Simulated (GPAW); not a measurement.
# Cu3Pt in GPAW: the effect of strain uniaxial z

Cu3Pt:

```
CELL_PARAMETERS angstrom
3.71000 0.00000 0.00000
0.00000 3.71000 0.00000
0.00000 0.00000 3.56160
ATOMIC_POSITIONS crystal
Pt 0.00000 0.00000 0.00000
Cu 0.50000 0.50000 0.00000
Cu 0.50000 0.00000 0.50000
Cu 0.00000 0.50000 0.50000
```

Alike in all runs:

```yaml
Program: GPAW 26.7.0
Task: single point
Functional: PBEsol
Potentials_or_basis: PAW data sets generated in the run's folder for this functional
Cutoff: 600 eV
Basis: pw
k_mesh: 7 × 7 × 7
Occupations: fermi-dirac, width 0.05 eV
Spin: no spin polarisation
Maxiter: 150
```

```tsv
strain uniaxial z	pressure (GPa)
-0.04	?
-0.02	-1.0
-0.01	-2.9
0	-4.6
0.01	-6.3
0.02	-7.8
0.04	-10.6
```

What does the run with strain uniaxial z -0.04 give?

Pressure 3.1 GPa.

Worked out: A parabola through the other rows of the pressure, of slope -212 GPa per unit of strain uniaxial z there, extrapolates to 3.0 GPa, against the run's 3.1.

Caveats: with these Cu and Au data sets, volumes or pressures lay over 1.5 % or 2 GPa off other programs in two to four cells of ten; the density grid can change from cell to cell, which puts small steps into energies and stress.

Timing: 7 timed runs behind this (PBEsol single point; inputs of 4 atoms) needed 36 to 73 s of wall time each (median 69 s), on one thread of Arm Neoverse V2. The hosts were shared with other jobs.
